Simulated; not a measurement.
A plane-wave DFT run (scalar-relativistic PAW potentials unless the input names others): input and command.

```yaml
crystal:
  lattice:
    - [2.9833290481, 0.0, 0.0]
    - [-1.4916645241, 2.5836387435, 0.0]
    - [0.0, 0.0, 5.5687406084]
  atoms:
    - { symbol: Nb, position: [0.3333333333, 0.6666666667, 0.25] }
    - { symbol: Nb, position: [0.6666666667, 0.3333333333, 0.75] }
    - { symbol: "N", position: [0.0076314378, 0.0055866002, 0.0025919248] }
    - { symbol: "N", position: [0.0076314378, 0.0055866002, 0.5025919248] }
basis:
  ecutwfc: 420
kpoints:
  mp_grid: { grid: [18, 18, 10] }
hamiltonian:
  xc: pbe
scf:
  occupations: { method: gaussian, width: 5.0 }
  max_iter: 100
output:
  forces: true
  eigenvalues: true
  stress: true
```

```bash
dft run input.yaml --threads 1 --pin off --max-ram 2560MiB --backend cpu --events-out ev --progress --plain --runs-dir out
```

Abridged log:
```
band count auto-derived: 38 (N_el = 36.0; filled up to band 18; 22 by the electrons, moments and atoms)
Pseudopotentials: kind: paw
Pseudopotential: Nb, paw, valence charge 13, recommended cutoff 420 eV (normal)
Pseudopotential: N, paw, valence charge 5, recommended cutoff 420 eV (normal)
Functional definition: PBE
Crystal: 4 atoms, lattice volume = 42.923 Å³
Basis set: ecut = 420 eV, 835 PW (Γ), exchange–correlation on 40×40×80 points (8 copies of the dense FFT grid, shifted against one another)
Bands: 38, of which v1, the nominal top of the filled ones, is band 18 counted from 1 (17 counted from 0)
Symmetry: 1 space group operations
Space group: P1 (ITA 1), of the structure as read, at distance tolerance 3.5e-5 Å
k-points: 1624 of 3240 (time reversal used)
Initial density: superposition of atomic densities (neutral atoms: chi_scale 0, normalization atom), corrected by the library's trained network
Initial wavefunctions: pseudopotential atomic-orbital guess
Functional: x = pbe(κ = 0.804, μ = 0.21951497), c = pbe(β = 0.06672455)
SCF iter   1: F=—  HF=-9888.199565 eV  |F-HF|=—  |Δ(HF+E_count)|=         —  Δρ=4.39e-2  dr2=1.10e0  ethr=1.77e-3  ⟨swp⟩=7.2  Hψ=279350  notcnv=0
SCF iter   2: F=—  HF=-9887.999962 eV  |F-HF|=—  |Δ(HF+E_count)|=   2.00e-1  Δρ=2.58e-2  dr2=3.78e-1  ethr=1.77e-3  ⟨swp⟩=1.0  Hψ=74704  notcnv=0
SCF iter   3: F=—  HF=-9887.898486 eV  |F-HF|=—  |Δ(HF+E_count)|=   1.01e-1  Δρ=3.71e-3  dr2=4.41e-3  ethr=1.05e-3  ⟨swp⟩=2.0  Hψ=76610  notcnv=0
SCF iter   4: F=—  HF=-9887.898144 eV  |F-HF|=—  |Δ(HF+E_count)|=   3.42e-4  Δρ=4.30e-4  dr2=3.91e-5  ethr=1.23e-5  ⟨swp⟩=1.6  Hψ=77089  notcnv=0
SCF iter   5: F=—  HF=-9887.898204 eV  |F-HF|=—  |Δ(HF+E_count)|=   6.03e-5  Δρ=1.04e-4  dr2=3.49e-6  ethr=1.09e-7  ⟨swp⟩=2.4  Hψ=104175  notcnv=0
SCF iter   6: F=—  HF=-9887.898204 eV  |F-HF|=—  |Δ(HF+E_count)|=   5.51e-7  Δρ=1.68e-5  dr2=1.20e-7  ethr=9.69e-9  ⟨swp⟩=2.9  Hψ=102795  notcnv=0
SCF iter   7: F=-9887.898204 eV  HF=-9887.898204 eV  |F-HF|=1.41e-9  |Δ(HF+E_count)|=   6.67e-9  Δρ=3.55e-6  dr2=5.22e-9  ethr=2.78e-10  ⟨swp⟩=5.1  Hψ=211011  notcnv=0
SCF 1 converged in 7 iterations: F = -9887.898204 eV  dr2 = 5.22e-9
SCF converged after 7 iterations
Free energy (F): -9887.898204 eV
Harris-Foulkes:  -9887.898204 eV  (|F-HF|=1.41e-9)
Internal energy: -9864.086272 eV  (E = F + TS)
E sigma→0 (E₀):  -9875.992238 eV
Entropy (-TS):   -23.811932 eV (-5952.983 meV/atom)
Fermi energy:    19.480243 eV
--- Forces (eV/Å), atoms counted from 1 ---
  atom   1  Nb     0.10278812     0.10753353     0.15686741
  atom   2  Nb     0.11227893     0.10753342     0.15687504
  atom   3  N     -0.10726317    -0.10753409    -0.15679340
  atom   4  N     -0.10780511    -0.10753413    -0.15694737
--- Stress (GPa, compression-positive) ---
       60.100974       0.011167       0.059040
        0.011167      60.100962       0.059040
        0.059040       0.059040      51.010101
  P = ⅓ Tr σ = 57.0707 GPa (570.707 kbar)
```

**Question.** What should be changed?

**Answer.** The fault is a smearing of electronvolts (scf.occupations: {"method": "gaussian", "width": 0.15} → {"method": "gaussian", "width": 5.0}, the first being the value of the sound run). Setting it back cures it. The run converged all the same, with an energy at zero smearing 261 meV/atom above the reference's, pressure 57.07 GPa, largest force 0.221 eV/Å, no gap on the mesh, so convergence alone doesn't show that an input is right. A reference run from the same start on usual settings converged with pressure 0.11 GPa, largest force 0.291 eV/Å, no gap on the mesh.

Time: 54 s on 1 thread of AMD EPYC 9R45 96-Core Processor (Zen 5), on a shared host, peak memory 2.4 GiB.